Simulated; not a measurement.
Input and command of a calculation (plane waves; scalar-relativistic PAW potentials unless the input names others):

```yaml
crystal:
  lattice:
    - [5.864018, 0.066132, 0.12205]
    - [0.070226, 5.630513, -0.130186]
    - [0.12447, -0.133617, 5.731213]
  atoms:
    - { symbol: Al, position: [0.8223592133, 0.2949561023, 0.2655974339] }
    - { symbol: Al, position: [0.1424790049, 0.9032371741, 0.9490464691] }
    - { symbol: Ga, position: [0.253493434, 0.3915436298, 0.6186329946] }
    - { symbol: Ga, position: [0.5858789663, 0.9066415649, 0.3174659798] }
    - { symbol: Ga, position: [0.1019960142, 0.7912712289, 0.4168375124] }
    - { symbol: Ga, position: [0.5928216807, 0.124655804, 0.7760860136] }
    - { symbol: Ga, position: [0.4057560286, 0.4254955303, 0.1196410221] }
    - { symbol: Ga, position: [0.8210694202, 0.6335098534, 0.7739209807] }
    - { symbol: "N", position: [0.3160840258, 0.7429920721, 0.6784734653] }
    - { symbol: "N", position: [0.3421701108, 0.7563794447, 0.1671920199] }
    - { symbol: "N", position: [0.9045249069, 0.9726392038, 0.2324293662] }
    - { symbol: "N", position: [0.2714781344, 0.2086014962, 0.8952586862] }
    - { symbol: "N", position: [0.50962832, 0.2572772845, 0.4066947164] }
    - { symbol: "N", position: [0.5530247319, 0.8046973676, 0.643441869] }
    - { symbol: "N", position: [0.9801111061, 0.4776859581, 0.4712041646] }
    - { symbol: "N", position: [0.7195821151, 0.3763326716, 0.9662703872] }
basis:
  ecutwfc: 420
kpoints:
  mp_grid: { grid: [4, 4, 4] }
hamiltonian:
  xc: lda+u
scf:
  occupations: { method: gaussian, width: 0.02 }
  max_iter: 50
output:
  forces: true
  eigenvalues: true
  stress: true
```

```bash
dft run input.yaml --threads 2 --pin off --max-ram 5120MiB --backend cpu --events-out ev --progress --plain --runs-dir out
```

**Question.** What will the program do with this input?

**Answer.** The program refuses it, because of an unknown functional (hamiltonian.xc: "pbesol" → "lda+u"). With the sound run's settings it is accepted.

Abridged log:
```
Error: YAML parse error: error: line 28 column 7: hamiltonian.xc: unknown variant `lda+u`, expected one of `lda`, `lda-pw`, `pw92`, `pbe`, `pbesol`, `rpbe`, `revpbe`, `blyp`, `pbe0`, `revpbe0`, `b3lyp`, `b3lyp5`, `hse06`, `wpbeh`, `hiss`, `lc_wpbe`, `cam_b3lyp`, `hf`, `r2scan`, `r2scanh`, `r2scan0`, `r2scan50`
  --> <input>:28:7
   |
26 |   mp_grid: { grid: [4, 4, 4] }
27 | hamiltonian:
28 |   xc: lda+u
   |       ^ hamiltonian.xc: unknown variant `lda+u`, expected one of `lda`, `lda-pw`, `pw92`, `pbe`, `pbesol`, `rpbe`, `revpbe`, `blyp`, `pbe0`, `revpbe0`, `b3lyp`, `b3lyp5`, `hse06`, `wpbeh`, `hiss`, `lc_wpbe`, `cam_b3lyp`, `hf`, `r2scan`, `r2scanh`, `r2scan0`, `r2scan50`
29 | scf:
30 |   occupations: { method: gaussian, width: 0.02 }
   |
```